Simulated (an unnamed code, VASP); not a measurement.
# Two plane-wave programs on MgTe

Contents of INCAR:

```
PREC = Accurate
ENCUT = 520
EDIFF = 1E-7
ISMEAR = 0
SIGMA = 0.01
LREAL = False
LASPH = True
NELM = 100
ALGO = Fast
ISIF = 2
LWAVE = False
LCHARG = False
NBANDS = 16
```

KPOINTS

```
regular mesh
0
Gamma
  4 4 3
```

File POSCAR:

```
MgTe
1.0
    4.2142942200      0.0000000000      0.0000000000
   -2.1071471100      3.6496858500      0.0000000000
    0.0000000000      0.0000000000      6.8621117800
Mg Te
2 2
Direct
    0.0000000000      0.0000000000      0.5000000000
    0.0000000000      0.0000000000      0.0000000000
    0.3333333300      0.6666666694      0.2500000007
    0.6666666700      0.3333333306      0.7500000007
```

Input for the unnamed code:

```yaml
crystal:
  lattice:
    - [4.21429422, 0.0, 0.0]
    - [-2.10714711, 3.64968585, 0.0]
    - [0.0, 0.0, 6.86211178]
  atoms:
    - { symbol: Mg, position: [0.0, 0.0, 0.5] }
    - { symbol: Mg, position: [0.0, 0.0, 0.0] }
    - { symbol: Te, position: [0.3333333299575611, 0.6666666694066286, 0.25000000072863865] }
    - { symbol: Te, position: [0.6666666700424388, 0.3333333305933715, 0.7500000007286386] }
basis:
  ecutwfc: 462.593566181796
kpoints:
  mp_grid:
    grid: [4, 4, 3]
    shift: [0.0, 0.0, 0.0]
hamiltonian:
  xc: lda
scf:
  occupations:
    method: fixed
output:
  eigenvalues: true
```

The cell comes from a database or a generator and needn't be the stable form of this composition.

Alike in both runs: task single point; functional LDA; k mesh 4 × 4 × 3; no spin polarisation.

|  | VASP | unnamed code |
| --- | --- | --- |
| version | VASP 6.6.1 | unnamed code |
| potentials or method | VASP PAW LDA potentials, release 64 (Mg, Te) | plane waves, PAW |
| plane-wave cutoff (eV) | 520 | 463 |
| occupations | gaussian, width 0.01 eV | fixed |
| valence electrons in the cell | 16 | 52 |

|  | VASP | unnamed code | unnamed code less VASP |
| --- | --- | --- | --- |
| gap on the k mesh at the Fermi level (eV) | 1.33 | 1.35 | +0.024 |

The two sets of potentials don't hold the same shells in valence.

Caveats: the k mesh is coarse (spacing up to 0.43 Å⁻¹), so the values aren't converged; spin-orbit coupling is left out, which moves the levels of the heavy elements; an odd mesh through Γ misses points on the zone boundary, where band edges often lie.
